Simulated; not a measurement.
**LaH2: a La atom hops into a vacancy**

One La atom is taken out of a 2×2×2 supercell of LaH2. How high is the barrier for its neighbour La11, 3.96 Å away, to move into the hole? The program relaxes both ends, then the band.

Method: DFT PBE, plane waves, PAW, scalar-relativistic, no spin polarisation.

### 1 The structure to begin with

The cell holds 23 atoms (H16La7): a = 7.914 Å, b = 7.914 Å, c = 7.914 Å, α = 60.00°, β = 60.00°, γ = 60.00°.

The empty site lies at (8.39, 2.82, 5.57) Å, and La11 starts at (5.57, 2.80, 2.79) Å. All atoms were shaken by about 0.02 Å to break the symmetry.

As a file:

```xyz
23
Lattice="0.0000 5.5963 5.5963 5.5963 0.0000 5.5963 5.5963 5.5963 0.0000" Properties=species:S:1:pos:R:3 pbc="T T T"
H     1.3906    1.4064    1.4388
H     4.1763    4.2026    4.2070
La   -0.0367    0.0105   -0.0159
H     4.2180    4.2146    1.4157
H     7.0098    6.9918    4.2202
H     4.2049    1.4179    4.2075
H     7.0056    4.2004    7.0248
La    2.8035    0.0044    2.8132
H     6.9902    4.1907    4.2175
H     9.7707    7.0077    6.9862
La    5.5726    2.7981    2.7923
H     1.3762    4.1940    4.1867
H     4.1969    7.0008    6.9644
La    0.0339    2.7928    2.7872
H     4.1806    6.9491    4.2139
H     6.9753    9.7466    6.9745
La    2.7834    5.6138    2.8056
H     4.1763    4.2551    6.9980
H     7.0067    6.9948    9.7872
La    2.7712    2.8139    5.5938
H     7.0096    6.9668    6.9968
H     9.7916    9.8261    9.7886
La    5.6036    5.6063    5.5853
```

### 2 Nudged elastic band

crystal.atoms is the first end and neb.final_atoms the second, which differs in La11 alone.

The input, input.yaml:

```yaml
crystal:
  lattice:
    - [0.0, 5.596286, 5.596286]
    - [5.596286, 0.0, 5.596286]
    - [5.596286, 5.596286, 0.0]
  atoms:
    - { symbol: H, position: [0.12996184, 0.12714439, 0.12134067] }
    - { symbol: H, position: [0.37822209, 0.37352545, 0.37273266] }
    - { symbol: La, position: [0.00279779, -0.00564772, -0.00091819] }
    - { symbol: H, position: [0.12618829, 0.12679143, 0.62692576] }
    - { symbol: H, position: [0.3754386, 0.37866084, 0.87392261] }
    - { symbol: H, position: [0.12691782, 0.62492352, 0.12645218] }
    - { symbol: H, position: [0.3769985, 0.87826417, 0.37356986] }
    - { symbol: La, position: [0.00125558, 0.50143469, -0.00047751] }
    - { symbol: H, position: [0.12669624, 0.62693729, 0.622139] }
    - { symbol: H, position: [0.37732049, 0.87103993, 0.87489171] }
    - { symbol: La, position: [0.00158729, 0.497365, 0.49840267] }
    - { symbol: H, position: [0.62582465, 0.1222983, 0.12360933] }
    - { symbol: H, position: [0.87274542, 0.37171689, 0.37822763] }
    - { symbol: La, position: [0.49551401, 0.00252818, 0.00352335] }
    - { symbol: H, position: [0.62385087, 0.12913456, 0.61788821] }
    - { symbol: H, position: [0.87074081, 0.3755352, 0.87088689] }
    - { symbol: La, position: [0.50355002, -0.00222343, 0.49958212] }
    - { symbol: H, position: [0.63227555, 0.6181959, 0.12806536] }
    - { symbol: H, position: [0.87337555, 0.87549804, 0.37652421] }
    - { symbol: La, position: [0.50359288, 0.49596001, -0.00077542] }
    - { symbol: H, position: [0.62131237, 0.62895134, 0.62359019] }
    - { symbol: H, position: [0.87764694, 0.87148227, 0.87817311] }
    - { symbol: La, position: [0.49925488, 0.49878758, 0.50252656] }
kpoints:
  mp_grid: { grid: [2, 2, 2] }
magnetization:
  spin_polarized: false
scf:
  occupations: { method: fermi_dirac, width: 0.05 }
hamiltonian:
  pseudopotentials: { kind: paw }
  xc: pbe
basis:
  ecutwfc: 420
neb:
  images: 5
  relax_end_points: true
  climbing: true
  f_tol: 0.1
  max_iterations: 40
  order_check: false
  final_atoms:
    - { symbol: H, position: [0.12996184, 0.12714439, 0.12134067] }
    - { symbol: H, position: [0.37822209, 0.37352545, 0.37273266] }
    - { symbol: La, position: [0.00279779, -0.00564772, -0.00091819] }
    - { symbol: H, position: [0.12618829, 0.12679143, 0.62692576] }
    - { symbol: H, position: [0.3754386, 0.37866084, 0.87392261] }
    - { symbol: H, position: [0.12691782, 0.62492352, 0.12645218] }
    - { symbol: H, position: [0.3769985, 0.87826417, 0.37356986] }
    - { symbol: La, position: [0.00125558, 0.50143469, -0.00047751] }
    - { symbol: H, position: [0.12669624, 0.62693729, 0.622139] }
    - { symbol: H, position: [0.37732049, 0.87103993, 0.87489171] }
    - { symbol: La, position: [-0.00038895, 0.99577495, 0.50340485] }
    - { symbol: H, position: [0.62582465, 0.1222983, 0.12360933] }
    - { symbol: H, position: [0.87274542, 0.37171689, 0.37822763] }
    - { symbol: La, position: [0.49551401, 0.00252818, 0.00352335] }
    - { symbol: H, position: [0.62385087, 0.12913456, 0.61788821] }
    - { symbol: H, position: [0.87074081, 0.3755352, 0.87088689] }
    - { symbol: La, position: [0.50355002, -0.00222343, 0.49958212] }
    - { symbol: H, position: [0.63227555, 0.6181959, 0.12806536] }
    - { symbol: H, position: [0.87337555, 0.87549804, 0.37652421] }
    - { symbol: La, position: [0.50359288, 0.49596001, -0.00077542] }
    - { symbol: H, position: [0.62131237, 0.62895134, 0.62359019] }
    - { symbol: H, position: [0.87764694, 0.87148227, 0.87817311] }
    - { symbol: La, position: [0.49925488, 0.49878758, 0.50252656] }
```

Command:

```
$ dft run input.yaml --threads 4 --pin off --max-ram 8192MiB --backend cpu --events-out ev --progress --plain --runs-dir out
```

**Question.** What will these runs give? Wanted: relaxation of the ends; barrier forwards; barrier backwards; second end relative to first; highest image.

**Answer**, as computed:

| quantity | value |
| --- | --- |
| relaxation of the ends | 0.445 eV lower, moves up to 0.51 Å; 0.476 eV lower, moves up to 0.51 Å |
| barrier forwards | 1.65 eV |
| barrier backwards | 1.65 eV |
| second end relative to first | 0.000 eV |
| highest image | 3 of 0 to 6, climbing |
| band iterations | 9 |

The top lies 1.65 eV above the first end, or 64 kT at room temperature, which at an assumed attempt frequency of 10^13 s⁻¹ means a rate near 10^-15 s⁻¹. The ends differ by 1 meV at most. The input switches the test of curvatures off, so the top was not shown to be a first-order saddle. In 23 atoms the vacancy feels its images, and neither cell size nor mesh was tested. The k-mesh is coarse for this cell.

The run behind this (23 atoms in its input) took 5.7 min on 4 threads of Arm Neoverse V1, with a peak memory of 1.8 GiB. The host was shared, and the program was a development build.
